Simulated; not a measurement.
Geometry optimisation: input, command and trajectory.

```yaml
crystal:
  lattice:
    - [2.110517715, -5.43728332, 0.0]
    - [2.110517715, 5.43728332, 0.0]
    - [0.0, 0.0, 5.93979116]
  atoms:
    - { symbol: Rb, position: [0.15367995, 0.84632005, 0.26461594] }
    - { symbol: Rb, position: [0.84632005, 0.15367995, 0.76461594] }
    - { symbol: H, position: [0.51038996, 0.48961004, 0.02159986] }
    - { symbol: H, position: [0.48961004, 0.51038996, 0.52159986] }
    - { symbol: H, position: [0.08510557, 0.30091466, 0.2994454] }
    - { symbol: H, position: [0.91489443, 0.69908534, 0.7994454] }
    - { symbol: H, position: [0.30091466, 0.08510557, 0.7994454] }
    - { symbol: H, position: [0.69908534, 0.91489443, 0.2994454] }
    - { symbol: O, position: [0.15861019, 0.84138981, 0.75543227] }
    - { symbol: O, position: [0.53339787, 0.46660213, 0.86356013] }
    - { symbol: O, position: [0.84138981, 0.15861019, 0.25543227] }
    - { symbol: O, position: [0.46660213, 0.53339787, 0.36356013] }
basis:
  ecutwfc: 420
kpoints:
  mp_grid: { grid: [6, 6, 4] }
hamiltonian:
  xc: pbe
  dispersion: d3bj
scf:
  occupations: { method: gaussian, width: 0.02 }
output:
  forces: true
  stress: true
  eigenvalues: true
relax:
  adjacent_minimum: "off"
  f_tol: 0.02
  max_steps: 70
  cell: { stress_tol: 0.1 }
```

```bash
dft run input.yaml --threads 2 --pin off --max-ram 5120MiB --backend cpu --events-out ev --progress --plain --runs-dir out
```

Computed with DFT PBE+D3(BJ), scalar-relativistic, plane waves, PAW.

Of 10 frames 10 are shown, positions in Å and forces in eV/Å; the SCF threshold varies from step to step. Steps run on the plane waves of an earlier cell, with a Pulay correction in the pressure. The basis is chosen afresh for the last frame, the zero of the energies, and can be on the way; energy and pressure step there, also at an unchanged geometry.

```xyz
12
Lattice="2.1105 -5.4373 0.0000 2.1105 5.4373 0.0000 0.0000 0.0000 5.9398" Properties=species:S:1:pos:R:3:forces:R:3 pbc="T T T" step=1 free_energy_over_end_meV_per_atom=2.05 pressure_GPa=1.31
Rb    2.1105    3.7661    1.5718    0.0000   -0.0060    0.0330
Rb    2.1105   -3.7661    4.5417    0.0000    0.0060    0.0330
H     2.1105   -0.1130    0.1283    0.0000    0.0530    0.2400
H     2.1105    0.1130    3.0982    0.0000   -0.0530    0.2400
H     0.8147    1.1734    1.7786    0.2030   -0.1670    0.0850
H     3.4063   -1.1734    4.7485   -0.2030    0.1670    0.0850
H     0.8147   -1.1734    4.7485    0.2030    0.1670    0.0850
H     3.4063    1.1734    1.7786   -0.2030   -0.1670    0.0850
O     2.1105    3.7125    4.4871    0.0000   -0.3740   -0.1850
O     2.1105   -0.3632    5.1294    0.0000   -0.0130   -0.2580
O     2.1105   -3.7125    1.5172    0.0000    0.3740   -0.1850
O     2.1105    0.3632    2.1595    0.0000    0.0130   -0.2580
12
Lattice="2.1206 -5.5201 0.0000 2.1206 5.5201 0.0000 0.0000 0.0000 5.9825" Properties=species:S:1:pos:R:3:forces:R:3 pbc="T T T" step=2 free_energy_over_end_meV_per_atom=1.90 pressure_GPa=0.07
Rb    2.1206    3.8198    1.6163    0.0000    0.0040   -0.0070
Rb    2.1206   -3.8198    4.6075    0.0000   -0.0040   -0.0070
H     2.1206   -0.1251    0.1111    0.0000    0.0060    0.0730
H     2.1206    0.1251    3.1024    0.0000   -0.0060    0.0730
H     0.8184    1.1873    1.7887    0.0820   -0.0760    0.0520
H     3.4228   -1.1873    4.7800   -0.0820    0.0760    0.0520
H     0.8184   -1.1873    4.7800    0.0820    0.0760    0.0520
H     3.4228    1.1873    1.7887   -0.0820   -0.0760    0.0520
O     2.1206    3.7730    4.5263    0.0000   -0.1900   -0.0610
O     2.1206   -0.3706    5.1495    0.0000    0.0300   -0.1080
O     2.1206   -3.7730    1.5350    0.0000    0.1900   -0.0610
O     2.1206    0.3706    2.1583    0.0000   -0.0300   -0.1080
12
Lattice="2.1179 -5.5256 0.0000 2.1179 5.5256 0.0000 0.0000 0.0000 5.9718" Properties=species:S:1:pos:R:3:forces:R:3 pbc="T T T" step=3 free_energy_over_end_meV_per_atom=1.47 pressure_GPa=-0.09
Rb    2.1179    3.8288    1.6193    0.0000   -0.0030   -0.0060
Rb    2.1179   -3.8288    4.6052    0.0000    0.0030   -0.0060
H     2.1179   -0.1252    0.1020    0.0000   -0.0100    0.0020
H     2.1179    0.1252    3.0880    0.0000    0.0100    0.0020
H     0.8197    1.1963    1.7876    0.0120   -0.0240    0.0220
H     3.4161   -1.1963    4.7735   -0.0120    0.0240    0.0220
H     0.8197   -1.1963    4.7735    0.0120    0.0240    0.0220
H     3.4161    1.1963    1.7876   -0.0120   -0.0240    0.0220
O     2.1179    3.7601    4.5315    0.0000   -0.0530   -0.0060
O     2.1179   -0.3638    5.1261    0.0000    0.0160   -0.0340
O     2.1179   -3.7601    1.5456    0.0000    0.0530   -0.0060
O     2.1179    0.3638    2.1402    0.0000   -0.0160   -0.0340
12
Lattice="2.1096 -5.5543 0.0000 2.1096 5.5543 0.0000 0.0000 0.0000 5.9561" Properties=species:S:1:pos:R:3:forces:R:3 pbc="T T T" step=4 free_energy_over_end_meV_per_atom=1.20 pressure_GPa=-0.15
Rb    2.1096    3.8439    1.6269    0.0000    0.0020    0.0040
Rb    2.1096   -3.8439    4.6049    0.0000   -0.0020    0.0040
H     2.1096   -0.1245    0.0803    0.0000   -0.0100   -0.0390
H     2.1096    0.1245    3.0584    0.0000    0.0100   -0.0390
H     0.8197    1.2043    1.7881   -0.0350    0.0260   -0.0140
H     3.3995   -1.2043    4.7661    0.0350   -0.0260   -0.0140
H     0.8197   -1.2043    4.7661   -0.0350   -0.0260   -0.0140
H     3.3995    1.2043    1.7881    0.0350    0.0260   -0.0140
O     2.1096    3.7650    4.5477    0.0000    0.0710    0.0340
O     2.1096   -0.3478    5.0836    0.0000   -0.0040    0.0300
O     2.1096   -3.7650    1.5696    0.0000   -0.0710    0.0340
O     2.1096    0.3478    2.1056    0.0000    0.0040    0.0300
12
Lattice="2.1069 -5.5622 0.0000 2.1069 5.5622 0.0000 0.0000 0.0000 5.9556" Properties=species:S:1:pos:R:3:forces:R:3 pbc="T T T" step=5 free_energy_over_end_meV_per_atom=1.17 pressure_GPa=-0.04
Rb    2.1069    3.8515    1.6327    0.0000   -0.0040   -0.0020
Rb    2.1069   -3.8515    4.6105    0.0000    0.0040   -0.0020
H     2.1069   -0.1239    0.0737    0.0000   -0.0080   -0.0140
H     2.1069    0.1239    3.0515    0.0000    0.0080   -0.0140
H     0.8190    1.2060    1.7882   -0.0110    0.0140   -0.0050
H     3.3948   -1.2060    4.7660    0.0110   -0.0140   -0.0050
H     0.8190   -1.2060    4.7660   -0.0110   -0.0140   -0.0050
H     3.3948    1.2060    1.7882    0.0110    0.0140   -0.0050
O     2.1069    3.7698    4.5534    0.0000    0.0250    0.0120
O     2.1069   -0.3482    5.0772    0.0000    0.0070    0.0150
O     2.1069   -3.7698    1.5756    0.0000   -0.0250    0.0120
O     2.1069    0.3482    2.0994    0.0000   -0.0070    0.0150
12
Lattice="2.1049 -5.5688 0.0000 2.1049 5.5688 0.0000 0.0000 0.0000 5.9546" Properties=species:S:1:pos:R:3:forces:R:3 pbc="T T T" step=6 free_energy_over_end_meV_per_atom=1.17 pressure_GPa=0.02
Rb    2.1049    3.8524    1.6328    0.0000    0.0040    0.0010
Rb    2.1049   -3.8524    4.6101    0.0000   -0.0040    0.0010
H     2.1049   -0.1285    0.0738    0.0000    0.0070    0.0020
H     2.1049    0.1285    3.0511    0.0000   -0.0070    0.0020
H     0.8188    1.2063    1.7874   -0.0010   -0.0030   -0.0010
H     3.3910   -1.2063    4.7646    0.0010    0.0030   -0.0010
H     0.8188   -1.2063    4.7646   -0.0010    0.0030   -0.0010
H     3.3910    1.2063    1.7874    0.0010   -0.0030   -0.0010
O     2.1049    3.7760    4.5543    0.0000   -0.0070    0.0000
O     2.1049   -0.3458    5.0752    0.0000    0.0000   -0.0010
O     2.1049   -3.7760    1.5770    0.0000    0.0070    0.0000
O     2.1049    0.3458    2.0979    0.0000    0.0000   -0.0010
12
Lattice="2.1049 -5.5688 0.0000 2.1049 5.5688 0.0000 0.0000 0.0000 5.9546" Properties=species:S:1:pos:R:3:forces:R:3 pbc="T T T" step=7 free_energy_over_end_meV_per_atom=0.11 pressure_GPa=0.14
Rb    2.1049    3.8524    1.6328    0.0000    0.0040    0.0010
Rb    2.1049   -3.8524    4.6101    0.0000   -0.0040    0.0010
H     2.1049   -0.1285    0.0738    0.0000    0.0070    0.0010
H     2.1049    0.1285    3.0511    0.0000   -0.0070    0.0010
H     0.8188    1.2063    1.7874   -0.0020   -0.0020   -0.0010
H     3.3910   -1.2063    4.7646    0.0020    0.0020   -0.0010
H     0.8188   -1.2063    4.7646   -0.0020    0.0020   -0.0010
H     3.3910    1.2063    1.7874    0.0020   -0.0020   -0.0010
O     2.1049    3.7760    4.5543    0.0000   -0.0050    0.0010
O     2.1049   -0.3458    5.0752    0.0000    0.0000    0.0000
O     2.1049   -3.7760    1.5770    0.0000    0.0050    0.0010
O     2.1049    0.3458    2.0979    0.0000    0.0000    0.0000
12
Lattice="2.0998 -5.6071 0.0000 2.0998 5.6071 0.0000 0.0000 0.0000 5.9551" Properties=species:S:1:pos:R:3:forces:R:3 pbc="T T T" step=8 free_energy_over_end_meV_per_atom=0.22 pressure_GPa=0.06
Rb    2.0998    3.8899    1.6353    0.0000    0.0100    0.0070
Rb    2.0998   -3.8899    4.6129    0.0000   -0.0100    0.0070
H     2.0998   -0.1297    0.0659    0.0000    0.0060    0.0340
H     2.0998    0.1297    3.0434    0.0000   -0.0060    0.0340
H     0.8169    1.2316    1.7891    0.0060   -0.0190    0.0000
H     3.3827   -1.2316    4.7666   -0.0060    0.0190    0.0000
H     0.8169   -1.2316    4.7666    0.0060    0.0190    0.0000
H     3.3827    1.2316    1.7891   -0.0060   -0.0190    0.0000
O     2.0998    3.7853    4.5631    0.0000   -0.0120   -0.0050
O     2.0998   -0.3534    5.0699    0.0000   -0.0170   -0.0350
O     2.0998   -3.7853    1.5855    0.0000    0.0120   -0.0050
O     2.0998    0.3534    2.0923    0.0000    0.0170   -0.0350
12
Lattice="2.0989 -5.6154 0.0000 2.0989 5.6154 0.0000 0.0000 0.0000 5.9557" Properties=species:S:1:pos:R:3:forces:R:3 pbc="T T T" step=9 free_energy_over_end_meV_per_atom=0.24 pressure_GPa=0.02
Rb    2.0989    3.8954    1.6388    0.0000    0.0010    0.0020
Rb    2.0989   -3.8954    4.6166    0.0000   -0.0010    0.0020
H     2.0989   -0.1298    0.0651    0.0000   -0.0010   -0.0040
H     2.0989    0.1298    3.0430    0.0000    0.0010   -0.0040
H     0.8169    1.2279    1.7884    0.0050   -0.0050    0.0010
H     3.3810   -1.2279    4.7663   -0.0050    0.0050    0.0010
H     0.8169   -1.2279    4.7663    0.0050    0.0050    0.0010
H     3.3810    1.2279    1.7884   -0.0050   -0.0050    0.0010
O     2.0989    3.7960    4.5646    0.0000   -0.0050   -0.0030
O     2.0989   -0.3514    5.0683    0.0000    0.0020    0.0040
O     2.0989   -3.7960    1.5867    0.0000    0.0050   -0.0030
O     2.0989    0.3514    2.0905    0.0000   -0.0020    0.0040
12
Lattice="2.0989 -5.6154 0.0000 2.0989 5.6154 0.0000 0.0000 0.0000 5.9557" Properties=species:S:1:pos:R:3:forces:R:3 pbc="T T T" step=10 free_energy_over_end_meV_per_atom=0.00 pressure_GPa=0.03
Rb    2.0989    3.8954    1.6388    0.0000    0.0010    0.0020
Rb    2.0989   -3.8954    4.6166    0.0000   -0.0010    0.0020
H     2.0989   -0.1298    0.0651    0.0000   -0.0010   -0.0040
H     2.0989    0.1298    3.0430    0.0000    0.0010   -0.0040
H     0.8169    1.2279    1.7884    0.0050   -0.0040    0.0010
H     3.3810   -1.2279    4.7663   -0.0050    0.0040    0.0010
H     0.8169   -1.2279    4.7663    0.0050    0.0040    0.0010
H     3.3810    1.2279    1.7884   -0.0050   -0.0040    0.0010
O     2.0989    3.7960    4.5646    0.0000   -0.0040   -0.0030
O     2.0989   -0.3514    5.0683    0.0000    0.0020    0.0040
O     2.0989   -3.7960    1.5867    0.0000    0.0040   -0.0030
O     2.0989    0.3514    2.0905    0.0000   -0.0020    0.0040
```

Time: 83 s on 2 threads of Arm Neoverse V2, with other jobs on the host, peak memory 0.48 GiB.